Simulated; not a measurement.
## CuCl2 under changes of volume

One of the cells (46.505 Å³/atom); the others are scaled copies at fixed shape and fractional positions:

```
Cu Cl
1.0
    -2.25486    2.25486    6.85990
     2.25486   -2.25486    6.85990
     2.25486    2.25486   -6.85990
Cu Cl
1 2
Direct
  0.00000 0.00000 0.00000
  0.00000 0.50000 0.50000
  0.50000 0.00000 0.50000
```

Measurements of this composition are mostly on another form, of space group No. 12.

| Property | Result |
| --- | --- |
| Program | unnamed code |
| Functional | LDA |
| Potentials or basis | built-in PAW |
| Cutoff | 420 eV (not typed: the program's choice for these potentials) |
| k mesh | 8 × 8 × 8 |
| Occupations | fermi-dirac, width 0.05 eV |
| Spin | no spin polarisation |

```tsv
volume (Å³/atom)	energy over the lowest point (meV/atom)	pressure (GPa)
43.714	0.00	-0.5
44.644	4.53	-1.0
45.574	11.91	-1.5
46.505	21.78	-1.9
47.435	33.86	-2.2
48.365	?	?
49.295	63.59	-2.8
```

Q: What does the run at 48.365 Å³/atom give?

A: Energy over the lowest point 47.88 meV/atom; pressure -2.6 GPa.

Worked out: A Birch-Murnaghan fit of order 3 (a polynomial in V^(-2/3)) to the other rows has its minimum at 42.89 Å³/atom, just outside them, with B0 = V·E''(V) = 29 GPa and B' = 4.8 at fixed shape and positions, which overstates the stiffness. It gives 47.87 meV/atom at 48.365 Å³/atom, against the run's 47.88, and -dE/dV = -2.6 GPa, against -2.6.

Energies are extrapolated to zero smearing.

Caveats: an odd number of electrons without spin polarisation forces a metal; a magnetic or distorted state may lie lower; the run has no spin polarisation; the PAW data sets come from PBE, with cores solved anew for the run's functional, which leaves a small shift of forces and pressure.

Time and hardware: 7 timed runs behind this (LDA single point; inputs of 3 atoms) took 2.2 to 3.7 s of wall time each (median 2.4 s), on 2 threads of Intel Xeon 6975P-C (Granite Rapids). Launch command: `dft run input.yaml --threads 2 --pin off --max-ram 5632MiB --backend cpu --events-out ev --progress --plain --runs-dir out`. The hosts were shared, so the times are rough. The program was a development build.
